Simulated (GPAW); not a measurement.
# TmAu (Pm-3m) in GPAW: convergence with plane-wave cutoff (eV)

Aim: find how far plane-wave cutoff (eV) must go before the results for TmAu settle, at PBE. This setting moves, with any that are tied to it; all else stays.

All numbers are computed with GPAW 26.7.0; they aren't measurements. Logs are shortened: lines on timing, memory, paths and dates and some standing lists are left out, and cuts for length are marked. The log counts tension as positive stress, the text compression.

## (1) Starting point

Symmetry: Pm-3m, No. 221, cubic system. Conventional cell: a = 3.516 Å, b = 3.516 Å, c = 3.516 Å, α = 90.00°, β = 90.00°, γ = 90.00°. Au (site symmetry m-3m) has 8 Tm at 3.04 Å as nearest neighbours. Tm (site symmetry m-3m) is surrounded by 8 Au at 3.04 Å.

## (2) With plane-wave cutoff (eV) 300

File run.py:

```python
from ase import Atoms
from ase.dft.bandgap import bandgap
from ase.io import write
from ase.units import GPa
from gpaw import GPAW, PW

atoms = Atoms(['Au', 'Tm'],
              cell=[[3.516, 0.0, 0.0],
                    [0.0, 3.516, 0.0],
                    [0.0, 0.0, 3.516]],
              scaled_positions=[[0.0, 0.0, 0.0],
                                [0.5, 0.5, 0.5]],
              pbc=True)
atoms.set_initial_magnetic_moments([0.0, 2.0])

calc = GPAW(mode=PW(300),
            xc='PBE',
            kpts={'size': (6, 6, 6), 'gamma': True},
            occupations={'name': 'fermi-dirac', 'width': 0.05},
            nbands=33,
            convergence={'density': 1e-05, 'energy': 1e-05},
            maxiter=100,
            txt='gpaw.txt')
atoms.calc = calc
energy = atoms.get_potential_energy()
forces = atoms.get_forces()
stress = atoms.get_stress()
calc.write('gs.gpw')
write('result.traj', atoms)
print(f'Energy: {energy:.6f} eV')
print('Forces (eV/A):')
print(forces.round(4))
print('Stress (GPa):', (stress / GPa).round(3))
print('Moments:', calc.get_magnetic_moments().round(3))
print('Fermi level:', round(calc.get_fermi_level(), 4), 'eV')
print(f'Gap: {bandgap(calc)[0]:.4f} eV, direct: {bandgap(calc, direct=True)[0]:.4f} eV')
```

Potentials or basis: GPAW PAW data sets (gpaw-data 1.2.1), pw.

Launch:

```
> OMP_NUM_THREADS=1 python run.py
```

It took 34 s on 1 thread of Arm Neoverse V1, shared host; peak memory 0.16 GiB.

What came out:

- Free energy: -6.0370 eV
- Pressure: 5.1 GPa
- Band gap on the k mesh: none (metal or under the smearing width)
- Net moment: 1.22 μB per cell
- Site moments: Au -0.01; Tm +1.27 μB

## (3) With plane-wave cutoff (eV) 350

run.py: that of step 2 with these lines changed.

```diff
@@ -15,3 +15,3 @@
 
-calc = GPAW(mode=PW(300),
+calc = GPAW(mode=PW(350),
             xc='PBE',
```

Potentials or basis: GPAW PAW data sets (gpaw-data 1.2.1), pw.

Launch:

```
> OMP_NUM_THREADS=1 python run.py
```

Run time: 35 s. Hardware: 1 thread of Arm Neoverse V1, shared host; peak memory 0.16 GiB.

What came out:

- Free energy: -6.1389 eV
- Pressure: 5.4 GPa
- Band gap on the k mesh: none (metal or under the smearing width)
- Net moment: 1.21 μB per cell
- Site moments: Au -0.01; Tm +1.26 μB

## (4) With plane-wave cutoff (eV) 400

run.py: that of step 3 with these lines changed.

```diff
@@ -15,3 +15,3 @@
 
-calc = GPAW(mode=PW(350),
+calc = GPAW(mode=PW(400),
             xc='PBE',
```

Launch:

```
> OMP_NUM_THREADS=1 python run.py
```

Wall time 54 s (1 thread of Arm Neoverse V1, shared host); peak memory 0.17 GiB.

What came out:

```
Free energy            : -6.2538 eV
Pressure               : 4.9 GPa
Band gap on the k mesh : none (metal or under the smearing width)
Net moment             : 1.20 μB per cell
Site moments           : Au -0.01; Tm +1.25 μB
```

## (5) With plane-wave cutoff (eV) 500

run.py: that of step 4 with these lines changed.

```diff
@@ -15,3 +15,3 @@
 
-calc = GPAW(mode=PW(400),
+calc = GPAW(mode=PW(500),
             xc='PBE',
```

Launch:

```
> OMP_NUM_THREADS=1 python run.py
```

It took 65 s on 1 thread of Arm Neoverse V1, shared host; peak memory 0.19 GiB.

What came out:

* Free energy: -6.4090 eV
* Pressure: 6.7 GPa
* Band gap on the k mesh: none (metal or under the smearing width)
* Net moment: 1.20 μB per cell
* Site moments: Au -0.01; Tm +1.25 μB

## (6) With plane-wave cutoff (eV) 600

run.py: that of step 5 with these lines changed.

```diff
@@ -15,3 +15,3 @@
 
-calc = GPAW(mode=PW(500),
+calc = GPAW(mode=PW(600),
             xc='PBE',
```

Potentials or basis: GPAW PAW data sets (gpaw-data 1.2.1), pw.

Launch:

```
> OMP_NUM_THREADS=1 python run.py
```

Wall time 65 s (1 thread of Arm Neoverse V1, shared host); peak memory 0.2 GiB.

Results (log left out):

- Free energy: -6.4241 eV
- Pressure: 7.1 GPa
- Band gap on the k mesh: none (metal or under the smearing width)
- Net moment: 1.20 μB per cell
- Site moments: Au -0.01; Tm +1.25 μB

## (7) With plane-wave cutoff (eV) 700

run.py: that of step 6 with these lines changed.

```diff
@@ -15,3 +15,3 @@
 
-calc = GPAW(mode=PW(600),
+calc = GPAW(mode=PW(700),
             xc='PBE',
```

Launch:

```
> OMP_NUM_THREADS=1 python run.py
```

It took 2 min on 1 thread of Arm Neoverse V1, shared host; peak memory 0.23 GiB.

Results (log left out):

* Free energy: -6.4484 eV
* Pressure: 6.8 GPa
* Band gap on the k mesh: none (metal or under the smearing width)
* Net moment: 1.20 μB per cell
* Site moments: Au -0.01; Tm +1.25 μB

## (8) With plane-wave cutoff (eV) 800

run.py: that of step 7 with these lines changed.

```diff
@@ -15,3 +15,3 @@
 
-calc = GPAW(mode=PW(700),
+calc = GPAW(mode=PW(800),
             xc='PBE',
```

Launch:

```
> OMP_NUM_THREADS=1 python run.py
```

Wall time 2.2 min (1 thread of Arm Neoverse V1, shared host); peak memory 0.24 GiB.

Results (log left out):

- Free energy: -6.4674 eV
- Pressure: 7.1 GPa
- Band gap on the k mesh: none (metal or under the smearing width)
- Net moment: 1.20 μB per cell
- Site moments: Au -0.01; Tm +1.25 μB

## (9) With plane-wave cutoff (eV) 1000

run.py: that of step 8 with these lines changed.

```diff
@@ -15,3 +15,3 @@
 
-calc = GPAW(mode=PW(800),
+calc = GPAW(mode=PW(1000),
             xc='PBE',
```

Potentials or basis: GPAW PAW data sets (gpaw-data 1.2.1), pw.

Launch:

```
> OMP_NUM_THREADS=1 python run.py
```

Run time: 2.7 min. Hardware: 1 thread of Arm Neoverse V1, shared host; peak memory 0.28 GiB.

Results (log left out):

```
Free energy            : -6.4755 eV
Pressure               : 7.2 GPa
Band gap on the k mesh : none (metal or under the smearing width)
Net moment             : 1.20 μB per cell
Site moments           : Au -0.01; Tm +1.25 μB
```

## (10) With plane-wave cutoff (eV) 1200

run.py: that of step 9 with these lines changed.

```diff
@@ -15,3 +15,3 @@
 
-calc = GPAW(mode=PW(1000),
+calc = GPAW(mode=PW(1200),
             xc='PBE',
```

Potentials or basis: GPAW PAW data sets (gpaw-data 1.2.1), pw.

Launch:

```
> OMP_NUM_THREADS=1 python run.py
```

gpaw.txt:

```text
__  _  _
 | _ |_)|_||  |
 |__||  | ||/\| - 26.7.0

Input parameters:
  mode=PW(ecut=1200.0),
  convergence={'density': 1e-05, 'energy': 1e-05},
  kpts=MonkhorstPack(size=(6, 6, 6), gamma=True),
  maxiter=100,
  nbands=33,
  occupations=Occupations(name='fermi-dirac', width=0.05),
  xc=XC(name='PBE')

Diagonalizing LCAO Hamiltonian
Converting LCAO to pw mode
   .--------.
  /|        |
 * |        |
 | |   Tm   |
 | .--------.
 |/        /
 Au-------*

Atoms  # Å, Bohr magnetons
|   | symbol |        x |        y |        z |    initial magnetic moments |
|---|--------|----------|----------|----------|-----------------------------|
| 0 |     Au | 0.000000 | 0.000000 | 0.000000 | ( 0.0000,  0.0000,  0.0000) |
| 1 |     Tm | 1.758000 | 1.758000 | 1.758000 | ( 0.0000,  0.0000,  2.0000) |

Unit cell  # Å
| periodic |        x |        y |        z |  lengths |    angles |
|----------|----------|----------|----------|----------|-----------|
|      yes | 3.516000 | 0.000000 | 0.000000 | 3.516000 | 90.000000 |
|      yes | 0.000000 | 3.516000 | 0.000000 | 3.516000 | 90.000000 |
|      yes | 0.000000 | 0.000000 | 3.516000 | 3.516000 | 90.000000 |

Number of symmetries: 48
Symmetry operations  # r_c * U_cc + t_c -> r_c
|    | kind |            matrix            |
|----|------|------------------------------|
|  0 |  E   |  1, 0, 0,  0, 1, 0,  0, 0, 1 |
|  1 |  σ   |  1, 0, 0,  0, 1, 0,  0, 0,-1 |
|  2 |  σ   |  1, 0, 0,  0, 0, 1,  0, 1, 0 |
|  3 |  C4  |  1, 0, 0,  0, 0, 1,  0,-1, 0 |
|  4 |  C4  |  1, 0, 0,  0, 0,-1,  0, 1, 0 |
|  5 |  σ   |  1, 0, 0,  0, 0,-1,  0,-1, 0 |
|  6 |  σ   |  1, 0, 0,  0,-1, 0,  0, 0, 1 |
|  7 |  C2  |  1, 0, 0,  0,-1, 0,  0, 0,-1 |
|  8 |  σ   |  0, 1, 0,  1, 0, 0,  0, 0, 1 |
|  9 |  C2  |  0, 1, 0,  1, 0, 0,  0, 0,-1 |
| 10 |  C3  |  0, 1, 0,  0, 0, 1,  1, 0, 0 |
| 11 |  S6  |  0, 1, 0,  0, 0, 1, -1, 0, 0 |
| 12 |  S6  |  0, 1, 0,  0, 0,-1,  1, 0, 0 |
| 13 |  C3  |  0, 1, 0,  0, 0,-1, -1, 0, 0 |
| 14 |  C4  |  0, 1, 0, -1, 0, 0,  0, 0, 1 |
| 15 |  S4  |  0, 1, 0, -1, 0, 0,  0, 0,-1 |
| 16 |  C3  |  0, 0, 1,  1, 0, 0,  0, 1, 0 |
| 17 |  S6  |  0, 0, 1,  1, 0, 0,  0,-1, 0 |
| 18 |  σ   |  0, 0, 1,  0, 1, 0,  1, 0, 0 |
| 19 |  C4  |  0, 0, 1,  0, 1, 0, -1, 0, 0 |
| 20 |  C2  |  0, 0, 1,  0,-1, 0,  1, 0, 0 |
| 21 |  S4  |  0, 0, 1,  0,-1, 0, -1, 0, 0 |
| 22 |  S6  |  0, 0, 1, -1, 0, 0,  0, 1, 0 |
| 23 |  C3  |  0, 0, 1, -1, 0, 0,  0,-1, 0 |
| 24 |  S6  |  0, 0,-1,  1, 0, 0,  0, 1, 0 |
| 25 |  C3  |  0, 0,-1,  1, 0, 0,  0,-1, 0 |
| 26 |  C4  |  0, 0,-1,  0, 1, 0,  1, 0, 0 |
| 27 |  σ   |  0, 0,-1,  0, 1, 0, -1, 0, 0 |
| 28 |  S4  |  0, 0,-1,  0,-1, 0,  1, 0, 0 |
| 29 |  C2  |  0, 0,-1,  0,-1, 0, -1, 0, 0 |
| 30 |  C3  |  0, 0,-1, -1, 0, 0,  0, 1, 0 |
| 31 |  S6  |  0, 0,-1, -1, 0, 0,  0,-1, 0 |
| 32 |  C4  |  0,-1, 0,  1, 0, 0,  0, 0, 1 |
| 33 |  S4  |  0,-1, 0,  1, 0, 0,  0, 0,-1 |
| 34 |  S6  |  0,-1, 0,  0, 0, 1,  1, 0, 0 |
| 35 |  C3  |  0,-1, 0,  0, 0, 1, -1, 0, 0 |
| 36 |  C3  |  0,-1, 0,  0, 0,-1,  1, 0, 0 |
| 37 |  S6  |  0,-1, 0,  0, 0,-1, -1, 0, 0 |
| 38 |  σ   |  0,-1, 0, -1, 0, 0,  0, 0, 1 |
| 39 |  C2  |  0,-1, 0, -1, 0, 0,  0, 0,-1 |
| 40 |  σ   | -1, 0, 0,  0, 1, 0,  0, 0, 1 |
| 41 |  C2  | -1, 0, 0,  0, 1, 0,  0, 0,-1 |
| 42 |  C2  | -1, 0, 0,  0, 0, 1,  0, 1, 0 |
| 43 |  S4  | -1, 0, 0,  0, 0, 1,  0,-1, 0 |
| 44 |  S4  | -1, 0, 0,  0, 0,-1,  0, 1, 0 |
[... 101 lines left out ...]
    Using partial waves for Tm as LCAO basis

Reference energy: -885786.465757  # eV

eigensolver:
  PPCG
  Converge bands: occupied
  niter=2

density mixing:
  MSR1-Mixer
  Pratt-step length: 0.05
  Maximum mixing coefficient: 0.75
  Old densities: 10
  SVD Regularization: 0.005
  Good broyden scale: 1.0
  Trust region scale: 1.0
  Backstep threshold: 4.0
  History deletion threshold: 6.0
  Fourier metric: weight=20.0, sigma=0.015

occupation numbers:
  Fermi-Dirac:
    width: 0.0500  # eV

poisson solver:
  ecut: 9600.0  # eV

xc functional:
  name: PBE with 2 nearest neighbor stencil

convergence criteria:
- Maximum integral of absolute [dens]ity change: 1e-05 electrons / valence electron
- Maximum [total energy] change in last 3 cyles: 1e-05 eV / valence electron
- Maximum integral of absolute [eigenst]ate change: 4e-08 eV^2 / valence electron
maximum number of iterations: 100

SCF iterations
|iter     | |      energy | eigst |  dens |  magmom |
|---------|-|-------------|-------|-------|---------|
|iter:   1| |  -21.301360 | +0.26 |       |  +1.8282|
|iter:   2| |  -13.640143 | -1.49 | -0.71 |  +1.7478|
|iter:   3| |  -37.314726 | -0.42 | -0.81 |  +1.0902|
|iter:   4| |   -6.847858 | -0.33 | -0.29 |  +1.4355|
|iter:   5| |   -6.940668 | -1.86 | -1.22 |  +1.2699|
|iter:   6| |   -6.542149 | -2.88 | -1.05 |  +1.3521|
|iter:   7| |   -6.411096 | -2.80 | -1.28 |  +1.4528|
|iter:   8| |   -6.409115 | -3.91 | -2.02 |  +1.4332|
|iter:   9| |   -6.422194 | -4.09 | -2.13 |  +1.3890|
|iter:  10| |   -6.421223 | -5.43 | -1.83 |  +1.3423|
|iter:  11| |   -6.410464 | -3.91 | -1.90 |  +1.2950|
|iter:  12| |   -6.417766 | -4.02 | -2.12 |  +1.2762|
|iter:  13| |   -6.412051 | -4.49 | -2.09 |  +1.2356|
|iter:  14| |   -6.412623 | -5.75 | -3.00 |  +1.2129|
|iter:  15| |   -6.412785 | -6.56 | -3.24 |  +1.2018|
|iter:  16| |   -6.412808c| -6.93 | -3.57 |  +1.1986|
|iter:  17| |   -6.412802c| -7.67c| -3.87 |  +1.1966|
|iter:  18| |   -6.412815c| -7.77c| -4.29 |  +1.1956|
|iter:  19| |   -6.412818c| -7.74c| -4.71 |  +1.1950|
|iter:  20| |   -6.412819c| -8.57c| -5.18c|  +1.1948|

Converged in 20 steps
Energy contributions relative to reference atoms: (reference = -885786.465757)

Energy contributions:
  Kinetic:         -52.042242
  Coulomb:          47.402144
  Zero:              0.729119
  External:          0.000000
  Xc:               -2.436056
  Entropy:          -0.131568
  Spinorbit:         0.000000
  ----------------------------
  Free energy:      -6.478603
  Extrapolated:     -6.412819

dipole moment: (-12.314223, -12.314223, -12.314223)  # |e|*Ang

Total magnetic moment: (0.000000, 0.000000, 1.194822)

Local magnetic moments
|        x |        y |         z |
|----------|----------|-----------|
| 0.000000 | 0.000000 | -0.014149 |  # Au   0
| 0.000000 | 0.000000 |  1.248088 |  # Tm   1

Fermi level: 9.873
Eigenvalues  # (at kpt = [0.000, 0.000, 0.000])
| band index |      eig [eV] | occ [0-1] |      eig [eV] | occ [0-1] |
|------------|---------------|-----------|---------------|-----------|
|          0 |       -40.300 |     1.000 |       -39.767 |     1.000 |
|        ... |               |           |               |           |
|          9 |         5.422 |     1.000 |         5.415 |     1.000 |
|         10 |         8.752 |     1.000 |         9.725 |     0.951 |
|         11 |         8.752 |     1.000 |         9.725 |     0.951 |
|         12 |         8.752 |     1.000 |         9.725 |     0.951 |
|         13 |         8.786 |     1.000 |         9.739 |     0.935 |
|         14 |         8.786 |     1.000 |         9.739 |     0.935 |
[... 8 lines left out ...]
|         23 |        16.490 |     0.000 |        16.613 |     0.000 |
|         24 |        16.490 |     0.000 |        16.613 |     0.000 |
|        ... |               |           |               |           |
|         32 |        32.960 |     0.000 |        33.011 |     0.000 |

No gap
No difference between direct/indirect transitions

Forces  # eV/Ang
|       x |       y |       z |
|---------|---------|---------|
| 0.00000 | 0.00000 | 0.00000 |  # Au   0
| 0.00000 | 0.00000 | 0.00000 |  # Tm   1

Stress tensor  # eV/Ang^3
|         x |         y |         z |
|-----------|-----------|-----------|
| -0.045579 |  0.000000 |  0.000000 |
|  0.000000 | -0.045579 |  0.000000 |
|  0.000000 |  0.000000 | -0.045579 |

# Writing to gs.gpw (mode='')
```

stdout:

```text
Energy: -6.412819 eV
Forces (eV/A):
[[0. 0. 0.]
 [0. 0. 0.]]
Stress (GPa): [-7.303 -7.303 -7.303  0.     0.     0.   ]
Moments: [-0.014  1.248]
Fermi level: 9.8726 eV
Gap: 0.0000 eV, direct: 0.0000 eV
```

It took 3.5 min on 1 thread of Arm Neoverse V1, shared host; peak memory 0.33 GiB.

What came out:

- Free energy: -6.4786 eV
- Pressure: 7.3 GPa
- Band gap on the k mesh: none (metal or under the smearing width)
- Net moment: 1.19 μB per cell
- Site moments: Au -0.01; Tm +1.25 μB

## (11) The series at a glance

```tsv
plane-wave cutoff (eV)	energy less the tightest run, at zero smearing (meV/atom)	pressure (GPa)	largest site moment (μB)	SCF cycles	CPU time (s)	peak memory (GiB)
300	221.17	5.15	1.27	19	34	0.16
350	170.15	5.39	1.26	18	35	0.16
400	112.51	4.91	1.25	18	54	0.17
500	34.79	6.67	1.25	23	65	0.19
600	27.27	7.13	1.25	21	65	0.2
700	15.11	6.82	1.25	23	120	0.23
800	5.61	7.12	1.25	23	130	0.24
1000	1.55	7.22	1.25	20	160	0.28
1200	0.00	7.30	1.25	20	210	0.33
```

Against the tightest run, the pressure stays within 0.1 GPa from 1000 on; the largest site moment stays within 0.02 μB from 350 on. Not settled before the last step: the energy (to 1 meV/atom). The tightest run that finished is the yardstick and may itself not be fully converged.

Caveats: with these Cu and Au data sets, volumes or pressures lay over 1.5 % or 2 GPa off other programs in two to four cells of ten; one-centre terms of the f shell are cut off; the magnetic or orbital state may not be the lowest; without U or exact exchange the f levels are misplaced, which can close gaps and shift moments and volumes.
